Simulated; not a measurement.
NbGa3 under changes of volume

One of the cells (15.655 Å³/atom); the others are scaled copies at fixed shape and fractional positions:

```
Nb Ga
1.0
    -1.89650    1.89650    4.35245
     1.89650   -1.89650    4.35245
     1.89650    1.89650   -4.35245
Nb Ga
1 3
Direct
  0.00000 0.00000 0.00000
  0.25000 0.75000 0.50000
  0.75000 0.25000 0.50000
  0.50000 0.50000 0.00000
```

```yaml
Program: an electronic-structure code
Functional: PBE
Potentials_or_basis: built-in PAW
Cutoff: "420 eV (not typed: the program's choice for these potentials)"
k_mesh: 10 × 10 × 10
Occupations: fermi-dirac, width 0.05 eV
Spin: no spin polarisation
```

```tsv
volume (Å³/atom)	energy over the lowest point (meV/atom)	pressure (GPa)
14.715	52.91	13.5
15.028	30.21	9.8
15.341	?	?
15.655	4.44	3.6
15.968	0.00	1.0
16.281	0.42	-1.4
16.594	5.22	-3.5
```

Task: What does the run at 15.341 Å³/atom give?

Result: Energy over the lowest point 14.29 meV/atom; pressure 6.5 GPa.

Worked out: A Birch-Murnaghan fit of order 3 (a polynomial in V^(-2/3)) to the other rows has its minimum at 16.09 Å³/atom with B0 = V·E''(V) = 122 GPa and B' = 4.6 at fixed shape and positions, which overstates the stiffness. It gives 14.31 meV/atom at 15.341 Å³/atom, against the run's 14.29, and -dE/dV = 6.5 GPa, against 6.5.

Energies are extrapolated to zero smearing.

Cost: 7 timed runs behind this (PBE single point; inputs of 4 atoms) took 5.6 to 9 s of wall time each (median 6.1 s), on 2 threads of Arm Neoverse V1. Launch command: `dft run input.yaml --threads 2 --pin off --max-ram 5120MiB --backend cpu --events-out ev --progress --plain --runs-dir out`. The hosts were shared with other jobs. The program was a development build.
